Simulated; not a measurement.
# Zr5Ge3: the cost of one run

Program: an electronic-structure code. Level of theory: DFT, PBE, plane-wave PAW, default files, scalar-relativistic, as far as a step names no other. These are calculated values, not measurements.

## 1. The starting structure

It takes space group P6_3/mcm (No. 193, hexagonal). Conventional cell: a = 8.077 Å, b = 8.077 Å, c = 5.620 Å, α = 90.00°, β = 90.00°, γ = 120.00°. Zr (site symmetry m2m) has 5 Ge at 2.76 to 3.01 Å as nearest neighbours. Zr (site symmetry 32) has 2 Zr at 2.81 Å and 6 Ge at 2.87 Å as nearest neighbours. Ge (site symmetry m2m) is surrounded by 9 Zr at 2.76 to 3.01 Å.

Coordinates:

```
CELL_PARAMETERS angstrom
8.07723 0.00000 0.00000
-4.03861 6.99508 0.00000
0.00000 0.00000 5.61993
ATOMIC_POSITIONS crystal
Zr 0.00000 0.74589 0.75000
Zr 0.00000 0.25411 0.25000
Zr 0.74589 0.74589 0.25000
Zr 0.74589 0.00000 0.75000
Zr 0.25411 0.25411 0.75000
Zr 0.25411 0.00000 0.25000
Zr 0.33333 0.66667 0.50000
Zr 0.66667 0.33333 0.00000
Zr 0.66667 0.33333 0.50000
Zr 0.33333 0.66667 0.00000
Ge 0.38805 0.00000 0.75000
Ge 0.38805 0.38805 0.25000
Ge 0.00000 0.61195 0.25000
Ge 0.00000 0.38805 0.75000
Ge 0.61195 0.61195 0.75000
Ge 0.61195 0.00000 0.25000
```

## 2. First run, atoms as given

Input file input.yaml:

```yaml
crystal:
  lattice:
    - [8.0772282356, 0.0, 0.0]
    - [-4.0386141178, 6.9950848442, 0.0]
    - [0.0, 0.0, 5.61993419]
  atoms:
    - { symbol: Zr, position: [0.0, 0.74588944, 0.75] }
    - { symbol: Zr, position: [0.0, 0.25411056, 0.25] }
    - { symbol: Zr, position: [0.74588944, 0.74588944, 0.25] }
    - { symbol: Zr, position: [0.74588944, 0.0, 0.75] }
    - { symbol: Zr, position: [0.25411056, 0.25411056, 0.75] }
    - { symbol: Zr, position: [0.25411056, 0.0, 0.25] }
    - { symbol: Zr, position: [0.3333333333, 0.6666666667, 0.5] }
    - { symbol: Zr, position: [0.6666666667, 0.3333333333, 0.0] }
    - { symbol: Zr, position: [0.6666666667, 0.3333333333, 0.5] }
    - { symbol: Zr, position: [0.3333333333, 0.6666666667, 0.0] }
    - { symbol: Ge, position: [0.38805351, 0.0, 0.75] }
    - { symbol: Ge, position: [0.38805351, 0.38805351, 0.25] }
    - { symbol: Ge, position: [0.0, 0.61194649, 0.25] }
    - { symbol: Ge, position: [0.0, 0.38805351, 0.75] }
    - { symbol: Ge, position: [0.61194649, 0.61194649, 0.75] }
    - { symbol: Ge, position: [0.61194649, 0.0, 0.25] }
kpoints:
  mp_grid: { grid: [5, 5, 6] }
scf:
  occupations: { method: fermi_dirac, width: 0.05 }
hamiltonian:
  xc: pbe
  pseudopotentials: { kind: paw }
output:
  forces: true
  stress: true
  populations: true
  efg:
    quadrupole_moments_barn: { Zr: -0.176, Ge: -0.196 }
    contact_densities: true
```

The run is started by

```bash
$ dft run input.yaml --threads 1 --pin off --max-ram 2560MiB --backend cpu --events-out ev --progress --plain --runs-dir out
```

Q: Estimate wall time and peak memory on 1 thread of Intel Xeon Platinum 8488C (Sapphire Rapids), shared host.

About 60 s, with a peak of 1 GiB.
